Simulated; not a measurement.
Hf₂Au: eigenvalues along the path

```
Hf Au
1.0
    -1.61545    1.61545    5.68679
     1.61545   -1.61545    5.68679
     1.61545    1.61545   -5.68679
Hf Au
2 1
Direct
  0.34000 0.34000 0.00000
  0.66000 0.66000 0.00000
  0.00000 0.00000 0.00000
```

Atoms are numbered in the order listed.

The cell is COD entry 1510176, as deposited and not checked against the literature; nothing was relaxed. The listed cell was then made from it by scaling, straining or moving an atom.

Spin polarisation is left out, and whether a magnetic state lies lower isn't shown here.

No spin–orbit coupling, which matters for the heavy atoms here.

Method: DFT, PBEsol, all-electron LAPW, scalar-relativistic.

Numerical set-up: a Γ-centred 14×14×14 k mesh, Fermi–Dirac smearing of 0.05 eV, basis error target 0.5 meV/atom, no spin polarisation.

Path points, in fractions of the reciprocal vectors: Γ (0.000, 0.000, 0.000), X (0.000, 0.000, 0.500), P (0.250, 0.250, 0.250), N (0.000, 0.500, 0.000), M (0.500, 0.500, -0.500), S (0.270, 0.730, -0.270), S0 (-0.270, 0.270, 0.270). Levels in eV from the Fermi level; bands 41 to 75, counted from the lowest band of the run. The gap is zero.

```
# k(1/Å) point b41 b42 b43 b44 b45 b46 b47 b48 b49 b50 b51 b52 b53 b54 b55 b56 b57 b58 b59 b60 b61 b62 b63 b64 b65 b66 b67 b68 b69 b70 b71 b72 b73 b74 b75
0.000 Γ -11.88 -11.87 -11.87 -11.87 -11.86 -11.86 -11.86 -11.86 -11.84 -11.83 -11.83 -11.82 -11.82 -11.82 -8.74 -6.22 -5.98 -4.78 -4.78 -4.35 -3.81 -1.80 -1.14 1.06 2.26 2.26 2.84 3.05 3.08 3.08 4.00 5.27 12.51 12.51 12.67
0.275 - -11.88 -11.88 -11.87 -11.87 -11.86 -11.86 -11.86 -11.86 -11.84 -11.84 -11.84 -11.83 -11.83 -11.82 -8.33 -6.07 -5.80 -5.00 -4.91 -4.52 -3.26 -1.51 -1.39 1.08 1.41 2.10 2.13 3.06 3.16 3.70 5.21 5.41 10.21 11.16 11.99
0.550 - -11.88 -11.87 -11.87 -11.87 -11.86 -11.86 -11.86 -11.85 -11.84 -11.84 -11.84 -11.83 -11.83 -11.82 -7.25 -5.62 -5.38 -5.33 -5.19 -4.97 -2.13 -1.74 -0.95 0.95 1.00 1.62 2.11 2.22 3.47 3.49 6.31 7.00 7.80 10.29 10.94
0.825 - -11.88 -11.87 -11.87 -11.87 -11.86 -11.85 -11.85 -11.85 -11.85 -11.84 -11.83 -11.83 -11.83 -11.82 -6.23 -5.62 -5.48 -5.32 -4.91 -4.76 -1.60 -1.56 -0.65 0.36 0.71 1.62 2.29 2.86 3.49 4.25 5.69 6.90 8.76 10.11 10.61
1.100 - -11.88 -11.87 -11.87 -11.86 -11.86 -11.86 -11.85 -11.85 -11.85 -11.84 -11.84 -11.83 -11.83 -11.82 -6.33 -5.73 -5.69 -5.40 -4.05 -3.42 -2.24 -1.33 -0.62 -0.58 0.50 2.33 3.40 4.36 4.40 5.03 5.45 7.36 8.55 9.37 9.61
1.375 X -11.87 -11.87 -11.87 -11.86 -11.86 -11.86 -11.85 -11.84 -11.84 -11.84 -11.84 -11.83 -11.82 -11.82 -6.44 -5.77 -5.73 -5.46 -3.52 -2.64 -2.19 -2.09 -1.17 -0.63 1.11 2.15 4.65 4.72 4.98 6.28 6.32 6.44 8.19 8.59 9.28
1.430 - -11.87 -11.87 -11.87 -11.86 -11.86 -11.86 -11.85 -11.84 -11.84 -11.84 -11.84 -11.83 -11.82 -11.82 -6.44 -5.77 -5.73 -5.47 -3.52 -2.63 -2.17 -2.09 -1.25 -0.54 1.07 2.17 4.37 4.76 5.26 6.28 6.32 6.39 8.21 8.60 9.32
1.486 - -11.87 -11.87 -11.87 -11.86 -11.86 -11.86 -11.85 -11.84 -11.84 -11.84 -11.84 -11.83 -11.82 -11.82 -6.43 -5.76 -5.73 -5.48 -3.52 -2.62 -2.13 -2.10 -1.40 -0.35 0.96 2.25 3.98 4.88 5.61 6.25 6.28 6.32 8.27 8.63 9.41
1.541 - -11.87 -11.87 -11.87 -11.86 -11.86 -11.86 -11.85 -11.85 -11.84 -11.84 -11.84 -11.83 -11.82 -11.82 -6.43 -5.76 -5.74 -5.50 -3.52 -2.60 -2.10 -2.07 -1.57 -0.12 0.79 2.38 3.62 5.07 5.91 6.05 6.28 6.32 8.35 8.72 9.54
1.596 - -11.87 -11.87 -11.87 -11.86 -11.86 -11.86 -11.85 -11.85 -11.84 -11.84 -11.84 -11.83 -11.82 -11.82 -6.42 -5.75 -5.74 -5.51 -3.52 -2.58 -2.11 -1.97 -1.72 0.12 0.59 2.54 3.32 5.30 5.81 6.10 6.28 6.32 8.40 8.89 9.68
1.651 P -11.87 -11.87 -11.87 -11.86 -11.86 -11.86 -11.85 -11.85 -11.84 -11.84 -11.84 -11.83 -11.82 -11.82 -6.42 -5.75 -5.75 -5.52 -3.52 -2.58 -2.11 -1.86 -1.86 0.36 0.36 2.63 3.17 5.55 5.55 6.17 6.28 6.32 8.41 9.02 9.72
1.846 - -11.87 -11.87 -11.87 -11.86 -11.86 -11.85 -11.85 -11.85 -11.84 -11.84 -11.84 -11.83 -11.82 -11.82 -6.33 -5.77 -5.68 -5.45 -3.91 -2.55 -2.51 -1.72 -1.49 -0.12 0.43 3.05 3.08 4.51 5.00 6.26 6.27 6.62 8.07 8.74 9.15
2.040 - -11.87 -11.87 -11.87 -11.87 -11.86 -11.86 -11.84 -11.84 -11.84 -11.84 -11.83 -11.83 -11.83 -11.83 -6.10 -5.83 -5.48 -5.32 -4.82 -2.70 -2.46 -1.39 -1.36 -0.91 0.55 2.39 3.09 3.98 4.11 6.27 6.54 6.68 7.43 8.77 9.10
2.235 - -11.88 -11.88 -11.87 -11.87 -11.87 -11.87 -11.84 -11.84 -11.84 -11.84 -11.83 -11.83 -11.83 -11.83 -5.96 -5.75 -5.75 -5.22 -5.10 -2.96 -2.72 -1.45 -1.17 -0.71 0.64 1.47 2.20 3.17 4.42 6.21 6.25 6.54 7.53 9.07 9.85
2.429 - -11.89 -11.88 -11.87 -11.87 -11.87 -11.86 -11.84 -11.84 -11.84 -11.84 -11.83 -11.83 -11.82 -11.82 -6.34 -6.08 -5.36 -4.98 -4.97 -3.70 -2.70 -1.52 -0.93 -0.18 0.83 0.89 1.63 2.38 4.52 5.60 5.87 6.37 8.16 9.59 10.59
2.624 N -11.89 -11.89 -11.88 -11.87 -11.87 -11.86 -11.84 -11.84 -11.84 -11.83 -11.83 -11.83 -11.82 -11.82 -6.54 -6.15 -5.14 -4.94 -4.85 -4.08 -2.70 -1.55 -0.84 0.09 0.75 1.19 1.19 2.04 4.53 5.27 5.72 6.35 8.31 9.84 10.76
2.826 - -11.89 -11.89 -11.87 -11.87 -11.87 -11.86 -11.85 -11.84 -11.84 -11.83 -11.83 -11.83 -11.82 -11.82 -6.62 -6.09 -5.20 -5.07 -4.84 -4.58 -2.51 -1.67 -0.50 0.07 0.86 1.27 1.32 1.94 4.69 5.31 5.46 5.98 8.25 9.32 11.33
3.028 - -11.89 -11.88 -11.87 -11.87 -11.86 -11.85 -11.85 -11.85 -11.84 -11.84 -11.84 -11.83 -11.82 -11.82 -7.10 -5.96 -5.62 -5.09 -4.88 -4.81 -2.67 -1.61 -0.75 0.67 1.04 1.39 1.68 1.81 4.81 4.89 5.39 5.95 7.79 9.26 12.20
3.230 - -11.88 -11.88 -11.87 -11.86 -11.86 -11.86 -11.86 -11.85 -11.84 -11.84 -11.84 -11.83 -11.82 -11.82 -7.91 -6.05 -5.56 -5.35 -4.79 -4.64 -3.10 -1.47 -1.22 1.02 1.29 1.64 1.86 2.20 4.25 4.84 5.27 5.35 8.52 10.22 11.89
3.432 - -11.88 -11.88 -11.87 -11.87 -11.86 -11.86 -11.86 -11.85 -11.84 -11.84 -11.84 -11.83 -11.82 -11.82 -8.52 -6.16 -5.88 -4.98 -4.78 -4.43 -3.57 -1.64 -1.24 1.08 1.67 2.10 2.32 2.74 3.57 4.00 4.40 5.29 10.65 11.68 12.08
3.635 Γ -11.88 -11.87 -11.87 -11.87 -11.86 -11.86 -11.86 -11.86 -11.84 -11.83 -11.83 -11.82 -11.82 -11.82 -8.74 -6.22 -5.98 -4.78 -4.78 -4.35 -3.81 -1.80 -1.14 1.06 2.26 2.26 2.84 3.05 3.08 3.08 4.00 5.27 12.51 12.51 12.67
3.745 - -11.88 -11.87 -11.87 -11.87 -11.86 -11.86 -11.86 -11.86 -11.84 -11.84 -11.84 -11.82 -11.82 -11.82 -8.68 -6.22 -6.00 -4.78 -4.78 -4.35 -4.03 -1.76 -1.02 1.01 2.06 2.06 2.83 3.27 3.37 3.37 3.98 5.31 11.41 11.41 12.71
3.856 - -11.88 -11.87 -11.87 -11.87 -11.87 -11.86 -11.85 -11.85 -11.84 -11.84 -11.84 -11.82 -11.82 -11.82 -8.51 -6.24 -6.04 -4.78 -4.78 -4.54 -4.35 -1.64 -0.79 0.86 1.75 1.75 2.94 3.73 3.91 3.94 3.94 5.39 10.25 10.25 12.81
3.966 - -11.89 -11.87 -11.87 -11.87 -11.87 -11.86 -11.85 -11.85 -11.84 -11.84 -11.84 -11.82 -11.82 -11.82 -8.24 -6.26 -6.09 -5.15 -4.78 -4.78 -4.35 -1.47 -0.59 0.65 1.51 1.51 3.16 3.83 4.27 4.59 4.59 5.48 9.20 9.20 12.09
4.076 - -11.89 -11.87 -11.87 -11.87 -11.87 -11.85 -11.85 -11.85 -11.84 -11.84 -11.83 -11.82 -11.82 -11.82 -7.96 -6.27 -6.12 -5.67 -4.78 -4.78 -4.35 -1.32 -0.47 0.46 1.35 1.35 3.38 3.78 4.73 5.20 5.20 5.55 8.34 8.34 11.30
4.187 M -11.89 -11.87 -11.87 -11.87 -11.87 -11.85 -11.85 -11.85 -11.84 -11.84 -11.83 -11.82 -11.82 -11.82 -7.82 -6.28 -6.11 -5.91 -4.78 -4.78 -4.35 -1.25 -0.43 0.38 1.30 1.30 3.47 3.76 4.92 5.51 5.51 5.58 7.95 7.95 10.99
4.366 - -11.89 -11.87 -11.87 -11.87 -11.87 -11.86 -11.85 -11.85 -11.84 -11.84 -11.83 -11.82 -11.82 -11.82 -7.69 -6.21 -6.07 -5.84 -4.79 -4.69 -4.43 -1.21 -0.40 0.53 1.27 1.45 3.01 3.61 4.41 4.93 5.49 6.66 7.03 8.80 11.63
4.545 - -11.88 -11.88 -11.87 -11.87 -11.86 -11.86 -11.85 -11.85 -11.84 -11.84 -11.83 -11.83 -11.82 -11.82 -7.36 -6.06 -5.98 -5.63 -4.82 -4.62 -4.29 -1.12 -0.30 0.81 1.10 1.79 2.17 3.25 3.97 4.29 5.40 5.64 8.29 10.38 11.81
4.723 - -11.88 -11.88 -11.87 -11.87 -11.86 -11.86 -11.86 -11.85 -11.84 -11.84 -11.84 -11.83 -11.82 -11.82 -6.98 -6.13 -5.54 -5.33 -4.85 -4.84 -3.55 -1.09 -0.22 0.62 0.64 1.85 1.98 2.81 3.50 4.46 4.94 5.25 9.98 11.01 11.26
4.902 - -11.88 -11.88 -11.88 -11.87 -11.86 -11.86 -11.85 -11.84 -11.84 -11.84 -11.83 -11.83 -11.82 -11.81 -6.71 -6.20 -5.13 -5.04 -4.86 -4.76 -2.65 -1.39 -0.58 0.11 0.42 1.68 1.75 2.38 3.86 5.00 5.12 5.28 10.05 10.47 11.54
5.081 S -11.89 -11.89 -11.88 -11.87 -11.87 -11.86 -11.84 -11.84 -11.84 -11.83 -11.83 -11.83 -11.82 -11.82 -6.56 -6.20 -5.13 -4.97 -4.87 -4.07 -2.37 -1.93 -0.60 -0.20 0.60 1.35 1.45 2.03 4.52 5.05 5.71 6.05 9.00 9.49 11.22
5.196 - -11.89 -11.89 -11.88 -11.87 -11.87 -11.86 -11.84 -11.84 -11.84 -11.83 -11.83 -11.83 -11.82 -11.82 -6.55 -6.18 -5.13 -4.96 -4.86 -4.04 -2.56 -1.75 -0.70 -0.07 0.64 1.28 1.35 2.01 4.57 5.13 5.75 6.20 8.61 9.61 11.00
5.311 - -11.89 -11.89 -11.88 -11.87 -11.87 -11.86 -11.84 -11.84 -11.84 -11.83 -11.83 -11.83 -11.82 -11.82 -6.54 -6.15 -5.14 -4.94 -4.86 -4.07 -2.68 -1.58 -0.82 0.07 0.72 1.20 1.22 2.04 4.54 5.25 5.73 6.33 8.34 9.81 10.79
5.425 - -11.89 -11.89 -11.88 -11.87 -11.87 -11.86 -11.84 -11.84 -11.84 -11.83 -11.83 -11.83 -11.82 -11.82 -6.54 -6.15 -5.14 -4.94 -4.86 -4.07 -2.68 -1.58 -0.82 0.07 0.72 1.20 1.22 2.04 4.54 5.25 5.73 6.33 8.34 9.81 10.79
5.540 - -11.89 -11.89 -11.88 -11.87 -11.87 -11.86 -11.84 -11.84 -11.84 -11.83 -11.83 -11.83 -11.82 -11.82 -6.55 -6.18 -5.13 -4.96 -4.86 -4.04 -2.56 -1.75 -0.70 -0.07 0.64 1.28 1.35 2.01 4.57 5.13 5.75 6.20 8.61 9.61 11.00
5.655 S0 -11.89 -11.89 -11.88 -11.87 -11.87 -11.86 -11.84 -11.84 -11.84 -11.83 -11.83 -11.83 -11.82 -11.82 -6.56 -6.20 -5.13 -4.97 -4.87 -4.07 -2.37 -1.93 -0.60 -0.20 0.60 1.35 1.45 2.03 4.52 5.05 5.71 6.05 9.00 9.49 11.22
5.865 - -11.89 -11.89 -11.87 -11.87 -11.87 -11.86 -11.84 -11.84 -11.84 -11.83 -11.83 -11.83 -11.82 -11.82 -6.54 -6.06 -5.19 -5.09 -4.84 -4.34 -2.63 -1.70 -0.41 -0.07 0.96 1.18 1.25 1.76 5.08 5.19 6.09 6.14 7.79 8.66 11.44
6.075 - -11.89 -11.88 -11.87 -11.87 -11.86 -11.85 -11.85 -11.85 -11.84 -11.83 -11.83 -11.83 -11.82 -11.82 -6.97 -5.79 -5.78 -4.93 -4.92 -4.81 -2.24 -2.01 -0.79 0.78 0.98 1.30 1.47 1.71 5.16 5.43 5.46 5.71 7.80 8.44 12.05
6.286 - -11.88 -11.88 -11.87 -11.86 -11.86 -11.86 -11.86 -11.85 -11.84 -11.84 -11.84 -11.83 -11.82 -11.82 -7.83 -6.03 -5.46 -5.40 -4.79 -4.67 -2.74 -1.76 -1.21 1.03 1.26 1.59 1.88 1.98 4.74 4.82 5.10 5.25 9.11 9.23 12.19
6.496 - -11.88 -11.88 -11.87 -11.87 -11.86 -11.86 -11.86 -11.85 -11.84 -11.84 -11.84 -11.83 -11.82 -11.82 -8.50 -6.15 -5.86 -5.00 -4.78 -4.45 -3.47 -1.62 -1.31 1.10 1.60 2.13 2.30 2.64 3.65 3.97 4.45 5.27 10.83 11.24 12.41
6.706 Γ -11.88 -11.87 -11.87 -11.87 -11.86 -11.86 -11.86 -11.86 -11.84 -11.83 -11.83 -11.82 -11.82 -11.82 -8.74 -6.22 -5.98 -4.78 -4.78 -4.35 -3.81 -1.80 -1.14 1.06 2.26 2.26 2.84 3.05 3.08 3.08 4.00 5.27 12.51 12.51 12.67
```

Time and hardware: the run behind this (3 atoms in its input) took 6.9 min (wall time) on one thread of Arm Neoverse V2, with a peak memory of 2.1 GiB. The command was `dft run input.yaml --threads 1 --pin off --max-ram 4096MiB --backend cpu --events-out ev --progress --plain --runs-dir out`. The host was shared with other jobs. The program was a development build.
